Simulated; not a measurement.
Na2Au (I4/mcm) under several functionals

**What was measured.**

From “Na-Au intermetallic compounds formed under high pressure at room temperature”, 2011, arxiv:1107.1193, for a bulk crystal of Na2Au: lattice constant a 7.415 ± 0.005 Å; lattice constant c 5.522 ± 0.005 Å.

Plane-wave DFT with scalar-relativistic PAW potentials. The same structure was relaxed (cell and atoms, symmetry kept) in separate runs at each level. No spin polarisation.

Problem. How do the levels LDA, PBE, PBE+D3(BJ) compare?

Solution.
| level | cutoff (eV) | k mesh | V (Å³/atom) | a (Å) | c (Å) |
| --- | --- | --- | --- | --- | --- |
| LDA | 420 | 8×8×8 | 23.108 | 7.112 | 5.482 |
| PBE+D3(BJ) | 420 | 8×8×8 | 23.892 | 7.147 | 5.613 |
| PBE | 420 | 8×8×8 | 25.772 | 7.363 | 5.705 |

The usual order of volumes, LDA < PBE, holds here (23.108, 25.772 Å³/atom). As a rule LDA overbinds; PBE's gradient term for exchange weakens bonds. Adding D3 to PBE changes the volume by -7.3 %; the term is attractive, so it pulls cells in. In metals the pairwise form ignores screening by the conduction electrons and often pulls in too far.

For PBE: Measured lattice constant a of Na2Au: 7.415 Å (quoted in “Na-Au intermetallic compounds formed under high pressure at room temperature”, 2011, arxiv:1107.1193). This calculation gives 7.363 Å (-0.7 %). A measured lattice constant c of Na2Au is 5.522 Å (quoted in “Na-Au intermetallic compounds formed under high pressure at room temperature”, 2011, arxiv:1107.1193); the calculated 5.705 Å misses it by +3.3 %. The calculations are for 0 K without zero-point motion, and in metals axial ratios are sensitive to mesh and smearing.

Spin–orbit coupling is left out, which can shift energies with elements as heavy as these.

Wall time of the runs with 6 atoms in the input: LDA cell relaxation, 25 s; PBE+D3(BJ) cell relaxation, 25 s; PBE cell relaxation, 35 s. They ran on one thread of AMD EPYC 9R45 (Zen 5). Launch command: `dft run input.yaml --threads 1 --pin off --max-ram 2560MiB --backend cpu --events-out ev --progress --plain --runs-dir out`. Each time covers all that its run computed. The hosts were shared with other jobs. The program was a development build.
